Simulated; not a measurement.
**How much does the functional matter for the cell of LaSb?**

The starting cell is an entry of the Crystallography Open Database (1990):

```
La Sb
1.0
     0.00000    3.24500    3.24500
     3.24500    0.00000    3.24500
     3.24500    3.24500    0.00000
La Sb
1 1
Direct
  0.00000 0.00000 0.00000
  0.50000 0.50000 0.50000
```

Atoms and cell were relaxed at zero pressure with plane-wave PAW DFT (one set of PAW datasets, made under PBE, for all functionals; 420 eV, r2SCAN 500 eV; 9×9×9 Γ-centred mesh, fermi-dirac occupations of width 0.100 eV; no spin polarisation, no spin-orbit coupling, no dispersion correction), keeping the symmetry (Fm-3m, No. 225).

**Question.** How do the functionals compare with each other and with the entry?

**Answer.** The relaxed conventional cells:

```json
{"functional": "LDA", "a (Å)": "6.401", "volume (Å³/atom)": "32.78", "formation energy (eV/atom)": "-1.257"}
{"functional": "PBEsol", "a (Å)": "6.453", "volume (Å³/atom)": "33.59", "formation energy (eV/atom)": "-1.255"}
{"functional": "PBE", "a (Å)": "6.550", "volume (Å³/atom)": "35.13", "formation energy (eV/atom)": "-1.276"}
{"functional": "r2SCAN", "a (Å)": "6.563", "volume (Å³/atom)": "35.33", "formation energy (eV/atom)": "-1.533"}
{"functional": "the entry", "a (Å)": "6.490", "volume (Å³/atom)": "34.17", "formation energy (eV/atom)": "–"}
```

LDA gives the smallest volume and r2SCAN the largest, 7.8 % more. Against the entry's volume: LDA -4.1 %, PBEsol -1.7 %, PBE +2.8 %, r2SCAN +3.4 %; PBEsol comes nearest. The formation energies span 0.28 eV an atom, lowest under r2SCAN.

Caveats: each relaxation keeps the start's symmetry, so a distorted cell may lie lower; computed cells are at 0 K with fixed nuclei, while the entry holds thermal expansion, often some tenths of a per cent in volume and more in soft crystals; formation energies are at zero smearing against the elements' usual phases under the same functional, gases as free molecules, uncorrected.

Timing: 5 timed runs behind this (inputs of 2 atoms) took 4.7 to 13 s of wall time each (median 5.5 s), on 2 threads of Intel Xeon Platinum 8488C (Sapphire Rapids). Launch command: `dft run input.yaml --threads 2 --pin off --max-ram 5632MiB --backend cpu --events-out ev --progress --plain --runs-dir out`. The hosts were shared with other jobs. The program was a development build.
